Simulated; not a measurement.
BrCl (P6_3mc) from a database structure, relaxed with r2SCAN+rVV10, was run in a plane-wave code under altered settings. All numbers are computed, without spin polarisation but where a row says otherwise.

```
Br Cl
1.0
     3.94704    0.00000    0.00000
    -1.97352    3.41824    0.00000
     0.00000    0.00000    9.29156
Br Cl
2 2
Direct
  0.33333 0.66667 0.07120
  0.66667 0.33333 0.57120
  0.33333 0.66667 0.30380
  0.66667 0.33333 0.80380
```

The base run's other keys:
```yaml
kpoints:
  mp_grid: { grid: [6, 6, 2] }
hamiltonian:
  xc: hse06
scf:
  occupations: { method: fixed }
  n_extra_bands: 5
```

It takes 14 iterations with 2503 plane waves at 420 eV and 14 k points, and leaves a mean stress of +0.78 GPa. The gap over this mesh is 2.057 eV. It ran on 4 threads of Arm Neoverse N1, on a shared host.

Outcomes, with energy and stress as changes against the base:

| setting | outcome | ΔF (meV/atom) | Δ mean stress (GPa) | gap on the mesh (eV) | iterations | wall time |
| --- | --- | --- | --- | --- | --- | --- |
| PBE hybrid, exx coeff 0.75, unscreened | converged | – | -2.1 | 7.193 | 21 | 45 s |
| PBE hybrid, exx coeff 0.1, omega 0.2078 1/Å | converged | – | +0.6 | 1.246 | 13 | 31 s |
| basis.ecutwfc: 350 | converged, warned | +2.4 | 0.0 | 2.057 | 14 | 24 s |

A dash marks a value that wasn't obtained or can't be compared. Stress is positive in compression. The base took 33 s. The base's mesh is coarse for a hybrid, so its own values aren't converged.

- PBE hybrid, exx coeff 0.75, unscreened. That is 75 % exact exchange, at all ranges, against HSE06's 25 % screened at 0.208 1/Å. The mean stress moves by -2.1 GPa (single components by up to 5.7) and the gap on the mesh by +5.136 eV (to 7.193). Totals of different functionals aren't comparable.
- PBE hybrid, exx coeff 0.1, omega 0.2078 1/Å. That is 10 % exact exchange, screened with ω = 0.2078 1/Å, against HSE06's 25 % screened at 0.208 1/Å. The mean stress moves by +0.6 GPa (single components by up to 1.8) and the gap on the mesh by -0.811 eV (to 1.246). Totals of different functionals aren't comparable.
- basis.ecutwfc: 350. 1853 plane waves in place of 2503. The free energy moves by +2.4 meV an atom, the mean stress by 0.0 GPa and the gap on the mesh by 0.000 eV (to 2.057). The basis is too small: these are errors of the cutoff. Warned: cutoff below recommended.

The runs are scalar-relativistic, without spin-orbit coupling.

The stress of a hybrid is loosely converged in these runs.

The meshes of the hybrids are coarse, so their gaps aren't converged to the digits shown.
